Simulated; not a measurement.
## How far is PAW off for BP?

```
B P
1.0
    -0.02269    2.25766    2.25766
     2.25766   -0.02269    2.25766
     2.25766    2.25766   -0.02269
B P
1 1
Direct
  0.00000 0.00000 0.00000
  0.75000 0.75000 0.75000
```

Atom numbers follow the list: B1, P2.

The geometry is COD entry 9008835, unchecked; take it as a test cell. The listed cell was then made from it by scaling, straining or moving an atom.

Methods: DFT, LDA, PAW with the program's default frozen-core files, scalar-relativistic; DFT, LDA, all-electron PAW with datasets made for the crystal, scalar-relativistic; DFT, LDA, all-electron LAPW, scalar-relativistic.

For PAW: a Γ-centred 12×12×12 k mesh, Fermi–Dirac smearing of 0.08 eV, cutoff 420 eV, no spin polarisation; the PAW files were made with PBE, and the program remakes their frozen cores for this functional. The crystal-made all-electron datasets (AE datasets) take a cutoff of 300 eV at this cell. LAPW targets a basis error of 0.5 meV/atom. The runs share mesh, smearing and spin set-up. Plane-wave (PAW) pressures include the program's estimate of the Pulay term.

Stress and pressure are positive in compression.

The change that made this cell: equal xy, yz and zx engineering shear strains of -1 %.

```
                            quantity     PAW  AE datasets    LAPW
                      pressure (GPa)   -5.16        -5.19   -5.18
                     stress yz (GPa)    2.04         2.04    2.04
                     stress xz (GPa)    2.04         2.04    2.04
                     stress xy (GPa)    2.04         2.04    2.04
               force on B1, y (eV/Å)   0.074        0.074   0.074
               force on P2, x (eV/Å)  -0.074       -0.074  -0.074
                       band gap (eV)   1.155        1.157   1.157
field gradient Vzz at B1 (10²¹ V/m²)   -0.11        -0.11       –
field gradient Vzz at P2 (10²¹ V/m²)   -0.50        -0.50       –
```

PAW's pressure differs from the LAPW value by +0.02 GPa. Datasets made for the crystal and LAPW share parts of one code, so their agreement isn't an independent check.

Time and hardware: 3 timed runs behind this (inputs of 2 atoms) took 2.6 to 13 s of wall time each, on one thread of Intel Xeon 6975P-C (Granite Rapids). Launch command: `dft run input.yaml --threads 1 --pin off --max-ram 3072MiB --backend cpu --events-out ev --progress --plain --runs-dir out`. The hosts were shared, and the program was a development build.
